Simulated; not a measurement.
Runs of the program on ScCl. Symmetry: R-3m, No. 166, trigonal system. Conventional cell: a = 3.473 Å, b = 3.473 Å, c = 26.710 Å, α = 90.00°, β = 90.00°, γ = 120.00°. Sc (site symmetry 3m) is surrounded by 3 Cl at 2.59 Å. Around Cl (site symmetry 3m) lie 3 Sc at 2.59 Å.

| screening (1/Å) | gap on the mesh (eV) | pressure (GPa) | largest force (eV/Å) |
| --- | --- | --- | --- |
| 0.1 | none | 0.6 | 0.46 |
| 0.3 | none | 0.7 | (a) |
| 0.15 | none | 0.6 | 0.45 |
| 0.2 | none | 0.7 | 0.45 |

Alike in all rows: task single point; level HSE06 form with a typed share of exact exchange; potentials or basis built-in PAW; no spin polarisation; cell as given; k mesh 5 × 5 × 5; cutoff (eV) 420; smearing fermi-dirac 0.05 eV; the mesh is coarse, so values aren't converged.

**Question.** Fill in the values left out.

**Answer.** (a) 0.42.

Caveats: all runs use coarse meshes; the PAW data sets come from PBE, with cores solved anew for the run's functional, which leaves a small shift of forces and pressure; the thresholds are loose for stress.

A gap of «none» marks a metal or a gap under the smearing width.

Time and hardware: 4 timed runs behind this (inputs of 4 atoms) needed 40 to 44 s of wall time each, on 2 threads of Intel Xeon 6975P-C (Granite Rapids). Launch command: `dft run input.yaml --threads 2 --pin off --max-ram 5632MiB --backend cpu --events-out ev --progress --plain --runs-dir out`. The hosts were shared with other jobs. The program was a development build.
